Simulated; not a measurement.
# Al3Pd (Pm-3m): a series of runs

One crystal, Al3Pd, is run at these levels: PBEsol; tasks: relaxation of cell and atoms.

Everything below comes from runs of the program. Logs are shortened: lines on timing, memory, paths and dates and some standing lists are left out, and cuts for length are marked.

**1. The crystal as given**

The structure is cubic, space group Pm-3m (No. 221). Conventional cell: a = 3.947 Å, b = 3.947 Å, c = 3.947 Å, α = 90.00°, β = 90.00°, γ = 90.00°. Around Pd (site symmetry m-3m) lie 12 Al at 2.79 Å. Around Al (site symmetry 4/mmm) lie 4 Pd at 2.79 Å and 8 Al at 2.79 Å.

The cell comes from a database or a generator and needn't be the stable form of this composition.

**2. Relaxation of cell and atoms, PBEsol**

The input, input.yaml:

```yaml
crystal:
  lattice:
    - [3.94691, 0.0, 0.0]
    - [0.0, 3.94691, 0.0]
    - [0.0, 0.0, 3.94691]
  atoms:
    - { symbol: Pd, position: [0.0, 0.0, 0.0] }
    - { symbol: Al, position: [0.5, 0.5, 0.0] }
    - { symbol: Al, position: [0.5, 0.0, 0.5] }
    - { symbol: Al, position: [0.0, 0.5, 0.5] }
hamiltonian:
  xc: pbesol
  pseudopotentials: { kind: paw }
kpoints:
  mp_grid: { grid: [7, 7, 7] }
scf:
  occupations: { method: fermi_dirac, width: 0.05 }
output:
  forces: true
  stress: true
  eigenvalues: true
relax:
  f_tol: 0.01
  max_steps: 40
  cell: { stress_tol: 0.05 }
```

Potentials or basis: built-in PAW.

Command:

```sh
$ dft run input.yaml --threads 2 --pin off --max-ram 5632MiB --backend cpu --events-out ev --progress --plain --runs-dir out
```

Standard output:

```text
Warning: RAYON_NUM_THREADS=2 ignored (pool sized by the plan → 2); use --threads N
Engine: dft, x86_64-unknown-linux-gnu
Pseudopotentials: kind: paw
Pseudopotential: Pd, paw, valence charge 18, recommended cutoff 420 eV (normal), Pd.paw
Pseudopotential: Al, paw, valence charge 3, recommended cutoff 420 eV (normal), Al.paw
Functional definition: PBEsol
  exchange = pbesol_x
  correlation = pbesol_c
Crystal: 4 atoms, lattice volume = 61.485 Å³
Basis set: ecut = 420 eV, 1213 PW (Γ), exchange–correlation on 54×54×54 points (8 copies of the dense FFT grid, shifted against one another)
Bands: 18, of which v1, the nominal top of the filled ones, is band 14 counted from 1 (13 counted from 0)
Symmetry: 48 space group operations
Space group: Pm-3m (ITA 221), of the structure as read, at distance tolerance 3.9e-5 Å
k-points: 20 of 343
Non-local potential: Pd, projectors of the file, l = 0: 2, l = 1: 2, l = 2: 2, l = 3: 1
Non-local potential: Al, projectors of the file, l = 0: 2, l = 1: 2, l = 2: 1
PAW form: soft (Blöchl's): semilocal exchange-correlation on the pseudo side does not see the compensation charge
PAW frozen core: Pd, regenerated for the run's functional, and the local potential with it (the file was generated under x = pbe(κ = 0.804, μ = 0.2195149727645171), c = pbe(β = 0.06672455060314922))
PAW frozen core: Al, regenerated for the run's functional, and the local potential with it (the file was generated under x = pbe(κ = 0.804, μ = 0.2195149727645171), c = pbe(β = 0.06672455060314922))
PAW one-centre angular grid: Pd, 590 points (default); XC on 64 Gauss nodes
PAW one-centre angular grid: Al, 110 points (default); XC on 64 Gauss nodes
Initial density: superposition of atomic densities (neutral atoms: chi_scale 0, normalization atom), corrected by the library's trained network
Initial wavefunctions: pseudopotential atomic-orbital guess
Functional: x = pbesol(κ = 0.804, μ = 0.12345679012345678), c = pbesol(β = 0.046)
SCF iter   1: F=—  HF=-8481.661205 eV  |F-HF|=—  |Δ(HF+E_count)|=         —  Δρ=7.48e-3  dr2=4.54e-2  ethr=1.77e-3  ⟨swp⟩=6.3  Hψ=1985  notcnv=0
preconditioner: auto → Kerker (q_TF=auto, 2.379 Å⁻¹)  [metal: Δε(μ)=0.050 eV  Ē_g=7.089 eV  σ=0.050 eV  W_gap=0.24  n_scr=18 (ndim 8)  ℏωp=20.6 eV  f_vac=0.000  D(μ)=3.24/eV (n_scr^D=26)]
SCF iter   2: F=—  HF=-8481.654730 eV  |F-HF|=—  |Δ(HF+E_count)|=   6.47e-3  Δρ=2.65e-3  dr2=6.66e-3  ethr=1.68e-4  ⟨swp⟩=1.9  Hψ=563  notcnv=0  defer=1
SCF iter   3: F=—  HF=-8481.653616 eV  |F-HF|=—  |Δ(HF+E_count)|=   1.11e-3  Δρ=6.97e-4  dr2=5.67e-4  ethr=2.47e-5  ⟨swp⟩=1.4  Hψ=388  notcnv=0  defer=1
SCF iter   4: F=—  HF=-8481.653479 eV  |F-HF|=—  |Δ(HF+E_count)|=   1.37e-4  Δρ=1.23e-4  dr2=1.16e-5  ethr=2.10e-6  ⟨swp⟩=2.5  Hψ=521  notcnv=0  defer=1
SCF iter   5: F=—  HF=-8481.653479 eV  |F-HF|=—  |Δ(HF+E_count)|=   7.96e-8  Δρ=2.28e-5  dr2=2.78e-7  ethr=4.30e-8  ⟨swp⟩=2.0  Hψ=541  notcnv=0  defer=1
SCF iter   6: F=-8481.653479 eV  HF=-8481.653479 eV  |F-HF|=4.47e-9  |Δ(HF+E_count)|=   3.50e-8  Δρ=3.00e-6  dr2=6.81e-9  ethr=3.70e-10  ⟨swp⟩=5.2  Hψ=1586  notcnv=0
SCF 1 converged in 6 iterations: F = -8481.653479 eV  dr2 = 6.81e-9
relax step   1: F+E_penalty+E_count = -8481.65347925 eV  Δ(F+E_penalty+E_count) = +0.000e0 eV  max|allowed force component| = 6.697e-31 eV/Å  Δτ_max = 0.0000 Å  P = -1.884 GPa  Ω = 61.485 Å³  (6 SCF iters, dr2 threshold 1.00e-7 eV, accepted)
Crystal: 4 atoms, lattice volume = 60.144 Å³
Basis set: ecut = 420 eV, 1189 PW (Γ), exchange–correlation on 54×54×54 points (8 copies of the dense FFT grid, shifted against one another)
Initial density: handed on by an earlier stage of this run
Initial wavefunctions: those handed on with the density
iter 1 solved again at ethr=1.19e-4 eV; its pass at ethr=3.10e-3 eV (dr2=3.21e-2 eV) is discarded
SCF iter   1: F=—  HF=-8481.665039 eV  |F-HF|=—  |Δ(HF+E_count)|=         —  Δρ=5.24e-3  dr2=3.07e-2  ethr=1.19e-4  ⟨swp⟩=1.0  Hψ=2106  notcnv=0
preconditioner: auto → Kerker (q_TF=auto, 2.387 Å⁻¹)  [metal: Δε(μ)=0.041 eV  Ē_g=7.230 eV  σ=0.050 eV  W_gap=0.20  n_scr=18 (ndim 8)  ℏωp=20.9 eV  f_vac=0.000  D(μ)=3.16/eV (n_scr^D=26)]
SCF iter   2: F=—  HF=-8481.660726 eV  |F-HF|=—  |Δ(HF+E_count)|=   4.31e-3  Δρ=2.17e-3  dr2=6.54e-3  ethr=1.14e-4  ⟨swp⟩=1.1  Hψ=363  notcnv=0
SCF iter   3: F=—  HF=-8481.659452 eV  |F-HF|=—  |Δ(HF+E_count)|=   1.27e-3  Δρ=5.36e-4  dr2=4.48e-4  ethr=2.42e-5  ⟨swp⟩=1.6  Hψ=433  notcnv=0
SCF iter   4: F=—  HF=-8481.659352 eV  |F-HF|=—  |Δ(HF+E_count)|=   1.00e-4  Δρ=9.20e-5  dr2=6.57e-6  ethr=1.66e-6  ⟨swp⟩=2.4  Hψ=503  notcnv=0
SCF iter   5: F=—  HF=-8481.659355 eV  |F-HF|=—  |Δ(HF+E_count)|=   3.44e-6  Δρ=1.63e-5  dr2=1.68e-7  ethr=2.43e-8  ⟨swp⟩=2.0  Hψ=536  notcnv=0
SCF iter   6: F=-8481.659355 eV  HF=-8481.659355 eV  |F-HF|=1.10e-9  |Δ(HF+E_count)|=   4.90e-8  Δρ=2.29e-6  dr2=2.72e-9  ethr=6.23e-10  ⟨swp⟩=2.0  Hψ=1130  notcnv=0
SCF 2 converged in 6 iterations: F = -8481.659355 eV  dr2 = 2.72e-9
relax step   2: F+E_penalty+E_count = -8481.65935524 eV  Δ(F+E_penalty+E_count) = -5.876e-3 eV  max|allowed force component| = 1.906e-30 eV/Å  Δτ_max = 0.0000 Å  P = +0.653 GPa  Ω = 60.144 Å³  energy of the carried Pulay correction = +5.080e-4 eV  (6 SCF iters, dr2 threshold 4.00e-7 eV, accepted)
Crystal: 4 atoms, lattice volume = 60.484 Å³
iter 1 solved again at ethr=6.67e-6 eV; its pass at ethr=3.10e-3 eV (dr2=1.80e-3 eV) is discarded
SCF iter   1: F=—  HF=-8481.660261 eV  |F-HF|=—  |Δ(HF+E_count)|=         —  Δρ=1.32e-3  dr2=1.99e-3  ethr=6.67e-6  ⟨swp⟩=1.0  Hψ=1790  notcnv=0
preconditioner: auto → Kerker (q_TF=auto, 2.385 Å⁻¹)  [metal: Δε(μ)=0.057 eV  Ē_g=7.252 eV  σ=0.050 eV  W_gap=0.27  n_scr=18 (ndim 8)  ℏωp=20.8 eV  f_vac=0.000  D(μ)=3.06/eV (n_scr^D=26)]
SCF iter   2: F=—  HF=-8481.659924 eV  |F-HF|=—  |Δ(HF+E_count)|=   3.36e-4  Δρ=5.87e-4  dr2=1.23e-4  ethr=6.67e-6  ⟨swp⟩=2.3  Hψ=505  notcnv=0
SCF iter   3: F=—  HF=-8481.659906 eV  |F-HF|=—  |Δ(HF+E_count)|=   1.85e-5  Δρ=2.17e-4  dr2=3.70e-5  ethr=4.56e-7  ⟨swp⟩=2.9  Hψ=651  notcnv=0
SCF iter   4: F=—  HF=-8481.659895 eV  |F-HF|=—  |Δ(HF+E_count)|=   1.05e-5  Δρ=6.04e-5  dr2=2.58e-6  ethr=1.37e-7  ⟨swp⟩=2.5  Hψ=597  notcnv=0
SCF iter   5: F=-8481.659894 eV  HF=-8481.659894 eV  |F-HF|=4.60e-8  |Δ(HF+E_count)|=   8.37e-7  Δρ=6.51e-6  dr2=6.12e-8  ethr=1.48e-9  ⟨swp⟩=5.0  Hψ=1754  notcnv=0
SCF 3 converged in 5 iterations: F = -8481.659894 eV  dr2 = 6.12e-8
relax step   3: F+E_penalty+E_count = -8481.65989427 eV  Δ(F+E_penalty+E_count) = -5.390e-4 eV  max|allowed force component| = 2.535e-30 eV/Å  Δτ_max = 0.0000 Å  P = -0.018 GPa  Ω = 60.484 Å³  energy of the carried Pulay correction = +3.783e-4 eV  (5 SCF iters, dr2 threshold 4.00e-7 eV, accepted)
Initial wavefunctions: pseudopotential atomic-orbital guess (no wavefunctions were taken with the density)
iter 1 solved again at ethr=3.95e-8 eV; its pass at ethr=3.10e-3 eV (dr2=1.07e-5 eV) is discarded
SCF iter   1: F=—  HF=-8481.659532 eV  |F-HF|=—  |Δ(HF+E_count)|=         —  Δρ=1.86e-5  dr2=8.57e-8  ethr=3.95e-8  ⟨swp⟩=3.0  Hψ=2969  notcnv=0
preconditioner: auto → Kerker (q_TF=auto, 2.385 Å⁻¹)  [metal: Δε(μ)=0.060 eV  Ē_g=7.240 eV  σ=0.050 eV  W_gap=0.29  n_scr=18 (ndim 8)  ℏωp=20.8 eV  f_vac=0.000  D(μ)=3.08/eV (n_scr^D=26)]
SCF iter   2: F=—  HF=-8481.659536 eV  |F-HF|=—  |Δ(HF+E_count)|=   4.74e-6  Δρ=1.08e-5  dr2=3.22e-8  ethr=3.17e-10  ⟨swp⟩=2.0  Hψ=557  notcnv=0
SCF iter   3: F=—  HF=-8481.659536 eV  |F-HF|=—  |Δ(HF+E_count)|=   2.55e-9  Δρ=4.47e-6  dr2=9.55e-9  ethr=1.19e-10  ⟨swp⟩=2.4  Hψ=537  notcnv=0
SCF iter   4: F=—  HF=-8481.659536 eV  |F-HF|=—  |Δ(HF+E_count)|=  7.26e-10  Δρ=6.56e-7  dr2=3.05e-10  ethr=3.54e-11  ⟨swp⟩=2.2  Hψ=524  notcnv=0
SCF iter   5: F=-8481.659536 eV  HF=-8481.659536 eV  |F-HF|=5.46e-12  |Δ(HF+E_count)|=  4.37e-11  Δρ=1.42e-7  dr2=1.37e-11  ethr=1.00e-12  ⟨swp⟩=2.6  Hψ=1279  notcnv=0
SCF 4 converged in 5 iterations: F = -8481.659536 eV  dr2 = 1.37e-11
relax step   4: F+E_penalty+E_count = -8481.65953638 eV  Δ(F+E_penalty+E_count) = +3.579e-4 eV  max|allowed force component| = 5.055e-30 eV/Å  Δτ_max = 0.0000 Å  P = -0.028 GPa  Ω = 60.484 Å³  stress off target by 2.79e-2 GPa  SCF on the basis re-selected at this cell (its energy is not comparable with the rows above)  (5 SCF iters)
basis re-selected at this cell: Δ(F+E_penalty+E_count) = +3.579e-4 eV, ΔP = -0.010 GPa vs the last step (what re-selecting the basis moved, of the pressure what is left beyond the Pulay correction that the steps carried, after the strain that the cell walked since its last selection, with what the two solves' SCF thresholds leave and, on support functions, any second-order correction that the steps lacked; it is no measure of the basis error at this ecutwfc). This SCF's stress stands 2.79e-2 GPa from its target on what of the cell is left free (relax.cell.stress_tol is 5.00e-2 GPa) and its largest allowed force component is 5.05e-30 eV/Å (relax.f_tol is 1.00e-2 eV/Å): within both
SCF converged after 5 iterations
Free energy (F): -8481.659536 eV
Harris-Foulkes:  -8481.659536 eV  (|F-HF|=5.46e-12)
Internal energy: -8481.635392 eV  (E = F + TS)
E sigma→0 (E₀):  -8481.647464 eV
Entropy (-TS):   -0.024145 eV (-6.036 meV/atom)
Fermi energy:    11.849475 eV
--- Per-component energies (eV) ---
  E_band       = -240.401771
  E_kinetic    = 586.372043
  E_local      = -3065.660878  (includes V_loc(G=0)·N_el)
  E_nonlocal   = 248.670910
  E_hartree    = 1316.272601
  E_xc         = -288.046355
  E_vxc        = -301.531037  (∫ρ·V_xc dr)
  E_paw        = -5049.086496  (= ΣΔE_a)
  E_vpaw       = -340.798135  (= ΣTr[D̂ρ^β])
  E_aug_tail   = 0.000197  (compensation charges beyond the density's cutoff)
  E_ewald      = -2230.517355
  E_core_change = 0.359941  (= ΣΔE_core)
  E_smearing   = -0.024145  (= −TS)
  E_closure    = 0.000000  (closes the sum)
  Σ components = -8481.659536   (vs F -8481.659536, Δ=0.00e0)
--- Forces (eV/Å), atoms counted from 1 ---
  atom   1  Pd     0.00000000    -0.00000000    -0.00000000
  atom   2  Al    -0.00000000    -0.00000000    -0.00000000
  atom   3  Al    -0.00000000    -0.00000000    -0.00000000
  atom   4  Al     0.00000000    -0.00000000     0.00000000
  max |Σ_I F_I| component: 7.13e-30 eV/Å
--- Stress (GPa, compression-positive) ---
       -0.027877       0.000000      -0.000000
        0.000000      -0.027877       0.000000
       -0.000000       0.000000      -0.027877
  P = ⅓ Tr σ = -0.0279 GPa (-0.279 kbar)
--- Band table (eV; the first three rows and the last of 20) ---
  k-point 0: bands = ["-73.3909", "-39.1473", "-39.1473", "-39.1473", "0.6262", "6.6681", "6.6681", "8.0517", "8.0517", "8.0517", "9.4724", "9.4724", "9.4724", "11.8236", "13.6907", "13.6907", "17.6880", "17.6880"]
  k-point 1: bands = ["-73.3909", "-39.1479", "-39.1472", "-39.1472", "0.8284", "6.3834", "6.7312", "7.8138", "7.8138", "8.0669", "8.7034", "9.8893", "9.8893", "12.4042", "13.6398", "14.6061", "16.7916", "16.7916"]
  k-point 2: bands = ["-73.3909", "-39.1492", "-39.1472", "-39.1472", "1.4255", "5.2258", "6.8815", "7.4659", "7.4659", "8.1015", "8.3989", "10.7853", "10.7853", "12.6490", "13.4917", "15.0486", "15.0486", "16.3607"]
  k-point 19: bands = ["-73.3908", "-39.1497", "-39.1497", "-39.1497", "5.0099", "5.6691", "5.6691", "7.2337", "7.5447", "7.7969", "7.7969", "8.8767", "8.8767", "10.8118", "11.3385", "11.3385", "11.9721", "21.8802"]
--- Relaxed structure (3 steps of the walk, 3 accepted, 1 SCFs on fresh bases) ---
  F+E_penalty+E_count = -8481.65953638 eV   max|allowed force component| = 5.055e-30 eV/Å   (the final SCF, on the basis selected at the relaxed cell)
  cell:  # Å, volume = 60.4839 Å³
    - [3.9253643131566727, 0.0, 2.8888949165808534e-34]
    - [-1.6049416203226964e-34, 3.9253643131566727, 0.0]
    - [2.8888949165808534e-34, 0.0, 3.925364313156673]
  atoms:
    - { symbol: Pd, position: [-2.160234805958323e-36, -6.03595019310286e-37, 8.895084495104151e-37] }
    - { symbol: Al, position: [0.5, 0.5, -1.1436537207989536e-36] }
    - { symbol: Al, position: [0.5, 9.212766084216562e-37, 0.5] }
    - { symbol: Al, position: [-2.160234805951509e-36, 0.5, 0.5] }
```

Run time: 2.1 s. Hardware: 2 threads of Intel Xeon 6975P-C (Granite Rapids), shared host; peak memory 0.38 GiB.

Results:

```yaml
Free_energy: -8481.6595 eV
Relaxed_volume: 15.12 Å³/atom
Relaxed_cell: a = 3.925 Å, b = 3.925 Å, c = 3.925 Å, α = 90.00°, β = 90.00°, γ = 90.00°
Space_group_after_relaxing_to_0.05_Å: Pm-3m (No. 221)
Energy_gained_by_relaxing: 1.5 meV/atom
Ionic_steps: 4
Pressure_after_relaxing: 0.0 GPa
Band_gap_on_the_k_mesh: none (metal or under the smearing width)
```

Step by step:
| step | energy change (eV) | largest force (eV/Å) | volume (Å³) |
| --- | --- | --- | --- |
| 1 | 0.0000 | 0.0000 | 61.49 |
| 2 | -0.0059 | 0.0000 | 60.14 |
| 3 | -0.0064 | 0.0000 | 60.48 |
| 4 | -0.0061 | 0.0000 | 60.48 |

Final structure:
```
Pd Al
1.0
     3.92536    0.00000    0.00000
     0.00000    3.92536    0.00000
     0.00000    0.00000    3.92536
Pd Al
1 3
Direct
  0.00000 0.00000 0.00000
  0.50000 0.50000 0.00000
  0.50000 0.00000 0.50000
  0.00000 0.50000 0.50000
```

Caveat: the plane-wave basis is chosen anew once the cell has moved, so the energies of steps on either side of that aren't comparable; the PAW data sets come from PBE, with cores solved anew for the run's functional, which leaves a small shift of forces and pressure.

(Part 1 of 2 ends here.)
